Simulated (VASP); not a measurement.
Mg3Si:

```
CELL_PARAMETERS angstrom
3.12725 0.00000 0.00000
0.00000 4.93519 0.00000
0.00000 0.00000 5.19634
ATOMIC_POSITIONS crystal
Si 0.50000 0.00000 0.16437
Mg 0.50000 0.50000 0.84138
Mg 0.00000 0.50000 0.32648
Mg 0.00000 0.00000 0.66778
```

The cell comes from a database or a generator and needn't be the stable form of this composition.

| Item | Value |
| --- | --- |
| Program | VASP 6.6.1 |
| Task | single point |
| Functional | PBEsol |
| Potentials or basis | VASP PAW PBE potentials, release 64 (Si, Mg) |
| Cutoff | 520 eV |
| k mesh | 9 × 6 × 5 |
| Occupations | fermi-dirac, width 0.05 eV |
| Spin | no spin polarisation |

On this cell: pressure -1.2 GPa; largest force 0.034 eV/Å; band gap on the k mesh none (metal or under the smearing width).

The same run follows on a disturbed copy (atoms moved at random, drawn with an rms of 0.05 Å):

```
CELL_PARAMETERS angstrom
3.12725 0.00000 0.00000
0.00000 4.93519 0.00000
0.00000 0.00000 5.19634
ATOMIC_POSITIONS crystal
Si 0.50357 0.99138 0.15654
Mg 0.50067 0.50249 0.82933
Mg 0.99832 0.50377 0.32657
Mg 0.00660 0.99714 0.67455
```

Problem. What changes?

Solution. The energy (extrapolated to zero smearing) moves by +3.5 meV/atom; pressure -1.1 GPa; largest force 0.254 eV/Å; band gap on the k mesh none (metal or under the smearing width).

Forces on the atoms (eV/Å):
```
Si  -0.004  0.092  0.076
Mg   0.016 -0.111  0.227
Mg   0.010 -0.099 -0.205
Mg  -0.022  0.119 -0.098
```

Stress tensor (GPa, compression positive):
```
-1.36 -0.01  0.05
-0.01 -1.31  0.07
 0.05  0.07 -0.58
```

Caveats: the PAW data sets were made with another functional, which shifts forces and pressure a little.

Run times: of two timed runs behind this (PBEsol single point; inputs of 4 atoms), the shorter took 46 s of wall time and the longer 2 min, on one MPI rank of Intel Xeon Platinum 8488C (Sapphire Rapids). Launch command: `mpirun -np 1 vasp_std > vasp.out`. The hosts were shared, so the times are rough.
